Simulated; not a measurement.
# In2Pt (Damiaoite) (Fm-3m): convergence with k mesh

Aim: find how far k mesh must go before the results for In2Pt (Damiaoite) settle, at PBE. This setting moves, with any that are tied to it; all else stays.

Program: an electronic-structure code. These are calculated values, not measurements. Logs are shortened: lines on timing, memory, paths and dates and some standing lists are left out, and cuts for length are marked.

### 1 The structure

Symmetry: Fm-3m, No. 225, cubic system. The conventional cell has a = 6.364 Å, b = 6.364 Å, c = 6.364 Å, α = 90.00°, β = 90.00°, γ = 90.00°. Around Pt (site symmetry m-3m) lie 8 In at 2.76 Å. In (site symmetry -43m) has 4 Pt at 2.76 Å as nearest neighbours.

### 2 With k mesh 2 × 2 × 2

input.yaml

```yaml
crystal:
  lattice:
    - [0.0, 3.182, 3.182]
    - [3.182, 0.0, 3.182]
    - [3.182, 3.182, 0.0]
  atoms:
    - { symbol: Pt, position: [0.0, 0.0, 0.0] }
    - { symbol: In, position: [0.75, 0.75, 0.75] }
    - { symbol: In, position: [0.25, 0.25, 0.25] }
hamiltonian:
  xc: pbe
  pseudopotentials: { kind: nc }
kpoints:
  mp_grid: { grid: [2, 2, 2] }
scf:
  occupations: { method: methfessel_paxton, width: 0.05 }
output:
  forces: true
  stress: true
  eigenvalues: true
```

Potentials or basis: NC.

Command:

```
dft run input.yaml --threads 2 --pin off --max-ram 5632MiB --backend cpu --events-out ev --progress --plain --runs-dir out
```

Run time: 0.95 s. Hardware: 2 threads of Arm Neoverse V2, shared host; peak memory 0.35 GiB.

Results:

```
Free energy            : -7166.6540 eV
Pressure               : 6.5 GPa
Band gap on the k mesh : none (metal or under the smearing width)
```

### 3 With k mesh 3 × 3 × 3

input.yaml: that of step 2 with these lines changed.

```diff
@@ -13,3 +13,3 @@
 kpoints:
-  mp_grid: { grid: [2, 2, 2] }
+  mp_grid: { grid: [3, 3, 3] }
 scf:
```

Potentials or basis: NC.

Command:

```
dft run input.yaml --threads 2 --pin off --max-ram 5632MiB --backend cpu --events-out ev --progress --plain --runs-dir out
```

Run time: 1.1 s. Hardware: 2 threads of Arm Neoverse V2, shared host; peak memory 0.36 GiB.

What came out:

* Free energy: -7167.1088 eV
* Pressure: 4.9 GPa
* Band gap on the k mesh: none (metal or under the smearing width)

### 4 With k mesh 4 × 4 × 4

input.yaml: that of step 3 with these lines changed.

```diff
@@ -13,3 +13,3 @@
 kpoints:
-  mp_grid: { grid: [3, 3, 3] }
+  mp_grid: { grid: [4, 4, 4] }
 scf:
```

Command:

```
dft run input.yaml --threads 2 --pin off --max-ram 5632MiB --backend cpu --events-out ev --progress --plain --runs-dir out
```

It took 1.7 s on 2 threads of Arm Neoverse V2, shared host; peak memory 0.39 GiB.

Results:

| Property | Result |
| --- | --- |
| Free energy | -7167.1412 eV |
| Pressure | 5.7 GPa |
| Band gap on the k mesh | none (metal or under the smearing width) |

### 5 With k mesh 5 × 5 × 5

input.yaml: that of step 4 with these lines changed.

```diff
@@ -13,3 +13,3 @@
 kpoints:
-  mp_grid: { grid: [4, 4, 4] }
+  mp_grid: { grid: [5, 5, 5] }
 scf:
```

Command:

```
dft run input.yaml --threads 2 --pin off --max-ram 5632MiB --backend cpu --events-out ev --progress --plain --runs-dir out
```

Run time: 2.1 s. Hardware: 2 threads of Arm Neoverse V2, shared host; peak memory 0.4 GiB.

Results:

```yaml
Free_energy: -7167.1272 eV
Pressure: 6.3 GPa
Band_gap_on_the_k_mesh: none (metal or under the smearing width)
```

### 6 With k mesh 7 × 7 × 7

input.yaml: that of step 5 with these lines changed.

```diff
@@ -13,3 +13,3 @@
 kpoints:
-  mp_grid: { grid: [5, 5, 5] }
+  mp_grid: { grid: [7, 7, 7] }
 scf:
```

Potentials or basis: NC.

Command:

```
dft run input.yaml --threads 2 --pin off --max-ram 5632MiB --backend cpu --events-out ev --progress --plain --runs-dir out
```

Run time: 3.7 s. Hardware: 2 threads of Arm Neoverse V2, shared host; peak memory 0.44 GiB.

The run converged. Its results:

```
Free energy            : -7167.1253 eV
Pressure               : 5.8 GPa
Band gap on the k mesh : none (metal or under the smearing width)
```

### 7 With k mesh 8 × 8 × 8

input.yaml: that of step 6 with these lines changed.

```diff
@@ -13,3 +13,3 @@
 kpoints:
-  mp_grid: { grid: [7, 7, 7] }
+  mp_grid: { grid: [8, 8, 8] }
 scf:
```

Command:

```
dft run input.yaml --threads 2 --pin off --max-ram 5632MiB --backend cpu --events-out ev --progress --plain --runs-dir out
```

Wall time 5.7 s (2 threads of Arm Neoverse V2, shared host); peak memory 0.47 GiB.

It converged, with:

| Item | Value |
| --- | --- |
| Free energy | -7167.1343 eV |
| Pressure | 5.6 GPa |
| Band gap on the k mesh | none (metal or under the smearing width) |

### 8 With k mesh 10 × 10 × 10

input.yaml: that of step 7 with these lines changed.

```diff
@@ -13,3 +13,3 @@
 kpoints:
-  mp_grid: { grid: [8, 8, 8] }
+  mp_grid: { grid: [10, 10, 10] }
 scf:
```

Command:

```
dft run input.yaml --threads 2 --pin off --max-ram 5632MiB --backend cpu --events-out ev --progress --plain --runs-dir out
```

Run time: 7.5 s. Hardware: 2 threads of Arm Neoverse V2, shared host; peak memory 0.53 GiB.

The run converged. Its results:

| Property | Result |
| --- | --- |
| Free energy | -7167.1476 eV |
| Pressure | 5.6 GPa |
| Band gap on the k mesh | none (metal or under the smearing width) |

### 9 With k mesh 12 × 12 × 12

input.yaml: that of step 8 with these lines changed.

```diff
@@ -13,3 +13,3 @@
 kpoints:
-  mp_grid: { grid: [10, 10, 10] }
+  mp_grid: { grid: [12, 12, 12] }
 scf:
```

Potentials or basis: NC.

Command:

```
dft run input.yaml --threads 2 --pin off --max-ram 5632MiB --backend cpu --events-out ev --progress --plain --runs-dir out
```

Log:

```text
Warning: RAYON_NUM_THREADS=2 ignored (pool sized by the plan → 2); use --threads N
Engine: dft, aarch64-unknown-linux-gnu
Pseudopotentials: kind: nc
Pseudopotential: Pt, nc, valence charge 18, recommended cutoff 1142.878222 eV (normal), Pt.nc.paw
Pseudopotential: In, nc, valence charge 13, recommended cutoff 952.398519 eV (normal), In.nc.paw
Functional definition: PBE
  parameter kappa = 0.804
  parameter beta = 0.06672455060314922
  exchange = pbe_x(kappa = kappa, mu = beta*pi^2/3)
  correlation = pbe_c(beta = beta)
Crystal: 3 atoms, lattice volume = 64.436 Å³
Basis set: ecut = 1142.878222 eV, 5673 PW (Γ), exchange–correlation on 100×100×100 points (8 copies of the dense FFT grid, shifted against one another)
Bands: 27, of which v1, the nominal top of the filled ones, is band 22 counted from 1 (21 counted from 0)
Symmetry: 48 space group operations
Space group: Fm-3m (ITA 225), of the structure as read, at distance tolerance 4.0e-5 Å
k-points: 72 of 1728
Non-local potential: Pt, projectors of the file, l = 0: 2, l = 1: 2, l = 2: 2, l = 3: 2
Non-local potential: In, projectors of the file, l = 0: 2, l = 1: 2, l = 2: 2, l = 3: 1
Initial density: superposition of atomic densities (chi_scale 0.1, normalization cell, long waves kept (reshape's long-wave potential 0.00 eV rms))
Initial wavefunctions: pseudopotential atomic-orbital guess
Functional: x = pbe(κ = 0.804, μ = 0.2195149727645171), c = pbe(β = 0.06672455060314922)
SCF iter   1: F=—  HF=-7168.654762 eV  |F-HF|=—  |Δ(HF+E_count)|=         —  Δρ=9.61e-2  dr2=7.84e0  ethr=3.10e-3  ⟨swp⟩=6.2  Hψ=8139  notcnv=0
preconditioner: auto → none  [insulator: Δε(μ)=0.041 eV  Ē_g=14.160 eV  σ=0.050 eV  W_gap=0.63  n_scr=14 (ndim 8)  ℏωp=27.8 eV  f_vac=0.007  D(μ)=0.83/eV (n_scr^D=0)  ε∞_Penn≈4.8]
SCF iter   2: F=—  HF=-7169.310782 eV  |F-HF|=—  |Δ(HF+E_count)|=   6.56e-1  S|Δr|=    0.00e0  Δρ=8.71e-2  dr2=8.40e0  ethr=3.10e-3  ⟨swp⟩=4.9  Hψ=5418  notcnv=0  defer=68
SCF iter   3: F=—  HF=-7167.166292 eV  |F-HF|=—  |Δ(HF+E_count)|=    2.14e0  S|Δr|=    0.00e0  Δρ=1.24e-2  dr2=1.18e-1  ethr=3.10e-3  ⟨swp⟩=3.0  Hψ=4618  notcnv=0  defer=69
SCF iter   4: F=—  HF=-7167.191173 eV  |F-HF|=—  |Δ(HF+E_count)|=   2.49e-2  S|Δr|=    0.00e0  Δρ=1.30e-2  dr2=2.19e-1  ethr=2.68e-4  ⟨swp⟩=3.1  Hψ=4314  notcnv=0  defer=69
SCF iter   5: F=—  HF=-7167.145632 eV  |F-HF|=—  |Δ(HF+E_count)|=   4.55e-2  S|Δr|=    0.00e0  Δρ=3.60e-3  dr2=1.67e-2  ethr=2.68e-4  ⟨swp⟩=2.0  Hψ=2601  notcnv=0  defer=69
SCF iter   6: F=—  HF=-7167.141968 eV  |F-HF|=—  |Δ(HF+E_count)|=   3.66e-3  S|Δr|=    0.00e0  Δρ=1.19e-4  dr2=9.00e-6  ethr=3.79e-5  ⟨swp⟩=1.8  Hψ=2569  notcnv=0  defer=68
SCF iter   7: F=—  HF=-7167.141864 eV  |F-HF|=—  |Δ(HF+E_count)|=   1.05e-4  S|Δr|=    0.00e0  Δρ=7.74e-5  dr2=5.14e-6  ethr=2.05e-8  ⟨swp⟩=4.7  Hψ=6028  notcnv=0  defer=68
SCF iter   8: F=—  HF=-7167.141863 eV  |F-HF|=—  |Δ(HF+E_count)|=   1.06e-6  S|Δr|=    0.00e0  Δρ=2.55e-5  dr2=5.17e-7  ethr=1.17e-8  ⟨swp⟩=2.2  Hψ=2349  notcnv=0  defer=68
SCF iter   9: F=-7167.141863 eV  HF=-7167.141863 eV  |F-HF|=4.67e-8  |Δ(HF+E_count)|=   1.08e-7  S|Δr|=    0.00e0  Δρ=8.40e-6  dr2=5.64e-8  ethr=2.27e-10  ⟨swp⟩=12.6  Hψ=11726  notcnv=0
SCF 1 converged in 9 iterations: F = -7167.141863 eV  dr2 = 5.64e-8
SCF converged after 9 iterations
Stability not checked: this state was not tested for a lower state beside it, because cold or Methfessel-Paxton smearing, or corrected tetrahedra, fill the levels in a way that the test cannot read (fill_not_monotonic; see scf.lower_state_search)
Free energy (F): -7167.141863 eV
Harris-Foulkes:  -7167.141863 eV  (|F-HF|=4.67e-8)
Internal energy: -7167.142003 eV  (E = F + TS)
E sigma→0 (E₀):  -7167.141898 eV
Entropy (-TS):   0.000141 eV (0.047 meV/atom)
Fermi energy:    14.000322 eV
--- Per-component energies (eV) ---
  E_band       = -248.628749
  E_kinetic    = 3295.412238
  E_local      = -5012.280529  (includes V_loc(G=0)·N_el)
  E_nonlocal   = -586.611778
  E_hartree    = 1575.950085
  E_xc         = -1739.905693
  E_vxc        = -1097.055379  (∫ρ·V_xc dr)
  E_ewald      = -4699.706327
  E_smearing   = 0.000141  (= −TS)
  E_closure    = -0.000000  (closes the sum)
  Σ components = -7167.141863   (vs F -7167.141863, Δ=0.00e0)
--- Forces (eV/Å), atoms counted from 1 ---
  atom   1  Pt    -0.00000000     0.00000000    -0.00000000
  atom   2  In    -0.00000000    -0.00000000     0.00000000
  atom   3  In    -0.00000000    -0.00000000    -0.00000000
  max |Σ_I F_I| component: 5.55e-17 eV/Å
--- Stress (GPa, compression-positive) ---
        5.697334       0.000000      -0.000000
        0.000000       5.697334       0.000000
        0.000000       0.000000       5.697334
  P = ⅓ Tr σ = 5.6973 GPa (56.973 kbar)
--- Band table (eV; the first three rows and the last of 72) ---
  k-point 0: bands = ["-84.3868", "-38.5862", "-38.5862", "-38.5862", "-0.8812", "-0.8812", "-0.6926", "-0.6926", "-0.6926", "-0.3700", "-0.3700", "-0.3700", "-0.1371", "-0.1371", "3.9821", "9.6940", "9.6940", "9.6940", "11.0681", "11.0681", "14.9949", "18.4023", "18.4023", "18.4023", "18.7083", "18.7083", "18.7083"]
  k-point 1: bands = ["-84.3868", "-38.5862", "-38.5862", "-38.5862", "-0.8690", "-0.8690", "-0.6933", "-0.6869", "-0.6869", "-0.3750", "-0.3750", "-0.3717", "-0.1509", "-0.1509", "4.0710", "9.5817", "9.7298", "9.7298", "11.0502", "11.0502", "15.0165", "17.0114", "17.8213", "17.8213", "19.1622", "19.1622", "19.1763"]
  k-point 2: bands = ["-84.3868", "-38.5864", "-38.5862", "-38.5862", "-0.8332", "-0.8332", "-0.6921", "-0.6703", "-0.6703", "-0.3898", "-0.3898", "-0.3801", "-0.1910", "-0.1910", "4.3351", "9.2894", "9.8261", "9.8261", "11.0085", "11.0085", "14.4887", "16.2040", "17.1260", "17.1260", "19.0151", "19.2647", "19.2647"]
  k-point 71: bands = ["-84.3868", "-38.5867", "-38.5867", "-38.5863", "-0.7122", "-0.7122", "-0.6878", "-0.6208", "-0.5123", "-0.5123", "-0.4640", "-0.4025", "-0.3372", "-0.3372", "8.1235", "8.1235", "9.1108", "9.6835", "10.8758", "11.1512", "11.4198", "11.4198", "12.9068", "18.7249", "18.7249", "20.2133", "20.5597"]
```

It took 13 s on 2 threads of Arm Neoverse V2, shared host; peak memory 0.61 GiB.

Results:

- Free energy: -7167.1419 eV
- Pressure: 5.7 GPa
- Band gap on the k mesh: none (metal or under the smearing width)

### 10 Result

| k mesh | energy less the tightest run, at zero smearing (meV/atom) | pressure (GPa) | SCF cycles | CPU time (s) | peak memory (GiB) |
| --- | --- | --- | --- | --- | --- |
| 2 × 2 × 2 | 163.53 | 6.49 | 12 | 1.8 | 0.35 |
| 3 × 3 × 3 | 11.49 | 4.95 | 9 | 2.1 | 0.36 |
| 4 × 4 × 4 | 0.58 | 5.67 | 8 | 3.2 | 0.39 |
| 5 × 5 × 5 | 5.12 | 6.30 | 10 | 4.1 | 0.4 |
| 7 × 7 × 7 | 5.63 | 5.77 | 9 | 7.3 | 0.44 |
| 8 × 8 × 8 | 2.55 | 5.64 | 10 | 11 | 0.47 |
| 10 × 10 × 10 | -1.88 | 5.61 | 8 | 15 | 0.53 |
| 12 × 12 × 12 | 0.00 | 5.70 | 9 | 26 | 0.61 |

Against the tightest run, the pressure stays within 0.1 GPa from 7 × 7 × 7 on. Not settled before the last step: the energy (to 1 meV/atom). Meshes of other sizes hit other points, so gaps and Fermi surfaces needn't settle smoothly. The tightest run that finished is the yardstick and may itself not be fully converged.
